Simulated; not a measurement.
The system is HfOs.

```
Os Hf
1.0
     3.23900    0.00000    0.00000
     0.00000    3.23900    0.00000
     0.00000    0.00000    3.23900
Os Hf
1 1
Direct
  0.50000 0.50000 0.50000
  0.00000 0.00000 0.00000
```

| Item | Value |
| --- | --- |
| Program | unnamed code |
| Task | relaxation of cell and atoms |
| Functional | PBE |
| Potentials or basis | all-electron LAPW, scalar-relativistic |
| Basis error allowed | 0.001 eV/atom |
| k mesh | 8 × 8 × 8 |
| Occupations | fermi-dirac, width 0.05 eV |
| Spin | no spin polarisation |

At the start: volume 16.99 Å³/atom.

Question: How do energy, volume and symmetry change on relaxing?

Answer: Over 4 steps the energy falls by 4.6 meV/atom and the volume is 17.33 Å³/atom (+2.0 %); space group Pm-3m (No. 221, to 0.05 Å).

Step by step:
```tsv
step	energy change (eV)	largest force (eV/Å)	volume (Å³)
1	0.0000	0.0000	33.98
2	-0.0092	0.0000	34.72
3	-0.0093	0.0000	34.65
4	-0.0093	0.0000	34.65
```

Final structure:
```yaml
crystal:
  lattice:
    - [3.26022, 0.00000, 0.00000]
    - [0.00000, 3.26022, 0.00000]
    - [0.00000, 0.00000, 3.26022]
  atoms:
    - { symbol: Os, position: [0.50000, 0.50000, 0.50000] }
    - { symbol: Hf, position: [0.00000, 0.00000, 0.00000] }
```

Time and hardware: the PBE cell relaxation behind this (2 atoms in its input) took 1.9 min (wall time) on one thread of Arm Neoverse N1, with a peak memory of 0.38 GiB. Command: `dft run input.yaml --threads 1 --pin off --max-ram 3072MiB --backend cpu --events-out ev --progress --plain --runs-dir out`. The host was shared, and the program was a development build.
